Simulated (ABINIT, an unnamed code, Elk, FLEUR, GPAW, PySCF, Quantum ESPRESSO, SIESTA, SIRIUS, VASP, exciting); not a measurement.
# CdSe: 12 runs at one level of theory

```
CELL_PARAMETERS angstrom
0.00000 3.07027 3.07027
3.07027 0.00000 3.07027
3.07027 3.07027 0.00000
ATOMIC_POSITIONS crystal
Cd 0.00000 0.00000 0.00000
Se 0.25000 0.25000 0.25000
```

The cell is a database's computed one, not the measured one.

Alike in all runs: functional PBE; k mesh 8 × 8 × 8; occupations fermi-dirac, width 0.05 eV; no spin polarisation; no spin-orbit coupling. Pressure is positive in compression and, in plane waves, holds the error of the finite cutoff, which the unnamed code's Pulay term estimates and takes out.

```csv
program and potentials,plane-wave cutoff (eV),notes,band gap (eV),pressure (GPa)
"FLEUR, all-electron, FLAPW",-,-,0.55,-
"VASP, PBE PAW files Cd, Se, 520 eV",520,9 valence electrons an atom on average,0.55,1.56
"unnamed code, unnamed-code PAW (earlier soft set)",420,18 valence electrons an atom on average,?,?
"Quantum ESPRESSO, SSSP 1.3 efficiency PBE",816,9 valence electrons an atom on average,0.53,1.30
"SIRIUS, PseudoDojo 0.4.1 PBE standard (scalar relativistic)",1388,18 valence electrons an atom on average,0.55,1.28
"SIESTA, files PseudoDojo sr-pbe-0.4.1-standard, DZP (energy shift 0.003 Ry; two zetas on semicore shells)",-,atomic basis; 18 valence electrons an atom on average,0.78,1.42
"unnamed code, all-electron LAPW, scalar-relativistic",-,-,0.55,1.30
"ABINIT, JTH PAW PBE v2.0",599,9 valence electrons an atom on average,0.54,1.33
"GPAW, GPAW PAW data sets (gpaw-data 1.2.1)",600,9 valence electrons an atom on average,0.54,1.07
"exciting, all-electron LAPW+lo, shipped species files, valence relativity iora*",-,-,0.55,-
"Elk, all-electron APW+lo, large basis",-,-,0.55,-
"PySCF, DZVP-MOLOPT-SR/GTH-PBE (potentials made for PBE)",-,atomic basis; 9 valence electrons an atom on average,0.55,-
```

Task: Estimate from the other rows what the run with the unnamed code, unnamed-code PAW (earlier soft set) gave.

Result: Band gap 0.55 eV; pressure 1.29 GPa. Its pressure holds a Pulay term of +0.02 GPa. The other rows, which needn't bracket it: band gap 0.53 to 0.78; pressure 1.07 to 1.56.

Timing (inputs of 2 atoms): PBE single point in the unnamed code (2 runs), 2.1 to 20 s each on one thread. The times give a sense of scale. The hosts were shared, so the times are rough. The unnamed code was a development build. The version of Quantum ESPRESSO was 7.5.
